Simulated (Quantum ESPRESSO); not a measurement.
Runs of Quantum ESPRESSO 7.5 on MgTe. Symmetry: Fm-3m, No. 225, cubic system. Conventional cell: a = 5.945 Å, b = 5.945 Å, c = 5.945 Å, α = 90.00°, β = 90.00°, γ = 90.00°. Te (site symmetry m-3m) is surrounded by 6 Mg at 2.97 Å. Around Mg (site symmetry m-3m) lie 6 Te at 2.97 Å. The cell comes from a database or a generator and needn't be the stable form of this composition.

| cell | k mesh | k mesh of the self-consistent run | mesh quality | gap on the mesh (eV) |
| --- | --- | --- | --- | --- |
| volume scaled by 0.96 | 4 × 4 × 4 | 8 × 8 × 8 | coarse | (b) |
| volume scaled by 0.92 | 4 × 4 × 4 | 8 × 8 × 8 | coarse | 0.47 |
| as given | 4 × 4 × 4 | 8 × 8 × 8 | coarse | 0.44 |
| volume scaled by 0.88 | 4 × 4 × 4 | 8 × 8 × 8 | coarse | 0.49 |
| volume scaled by 1.08 | 4 × 4 × 4 | 8 × 8 × 8 | coarse | 0.40 |
| volume scaled by 1.04 | 4 × 4 × 4 | 8 × 8 × 8 | coarse | (a) |
| as given | 10 × 10 × 10 | 10 × 10 × 10 | not flagged | 0.44 |
| as given | 14 × 14 × 14 | 14 × 14 × 14 | not flagged | 0.43 |

Alike in all rows: task single point; level PBEsol; potentials or basis PseudoDojo 0.4.1 SR PBEsol standard; no spin polarisation; cutoff (eV) 1143; smearing fixed.

Estimate the missing entries.

(a) 0.42; (b) 0.46.

Caveats: some runs use coarse meshes; spin-orbit coupling is left out, which moves the levels of the heavy elements.

A k mesh can miss the band edges, and the runs leave out spin-orbit coupling on Te.

Run times: 8 timed runs behind this (PBEsol single point; inputs of 2 atoms) needed 42 s to 4.2 min of wall time each (median 72 s), on one thread of various AMD EPYC and Arm Neoverse processors. The hosts were shared with other jobs, which can slow a run.
